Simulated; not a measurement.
**MgS: the effect of functional**

Crystal: MgS.

```xyz
4
Lattice="4.0877 0.0000 0.0000 -2.0439 3.5401 0.0000 0.0000 0.0000 6.5169" Properties=species:S:1:pos:R:3 pbc="T T T"
S     2.0439    1.1800    5.7300
S     0.0000    2.3600    2.4715
Mg    0.0000    2.3600    6.4893
Mg    2.0439    1.1800    3.2308
```

The cell comes from a database or a generator and needn't be the stable form of this composition.

The cell isn't the ideal one: volume scaled by 1.04.

Alike in all runs:

```yaml
Program: an electronic-structure code
Task: single point
Potentials_or_basis: all-electron LAPW, scalar-relativistic
Basis_error_allowed: 0.002 eV/atom
k_mesh: 8 × 8 × 4
Occupations: fermi-dirac, width 0.05 eV
Spin: no spin polarisation
```

```csv
functional,cutoff,gap on the mesh (eV),pressure (GPa),largest force (eV/Å)
LDA,187 eV (chosen from the basis error),2.96,-4.0,0.06
PBEsol,186 eV (chosen from the basis error),?,?,?
r2SCAN,186 eV (chosen from the basis error),3.91,-2.2,0.06
```

Task: What does the run with functional PBEsol give?

Result: gap on the mesh 3.08 eV; pressure -2.4 GPa; largest force 0.05 eV/Å.

Wall-clock times with 4 atoms in the input: LDA single point, 7.5 s on 2 threads of Arm Neoverse V2; r2SCAN single point, 9.2 s on 2 threads of Arm Neoverse V2; PBEsol single point, 9.8 s on 2 threads of Arm Neoverse V1. This isn't a like-for-like benchmark. The hosts were shared, so the times are rough. The program was a development build.
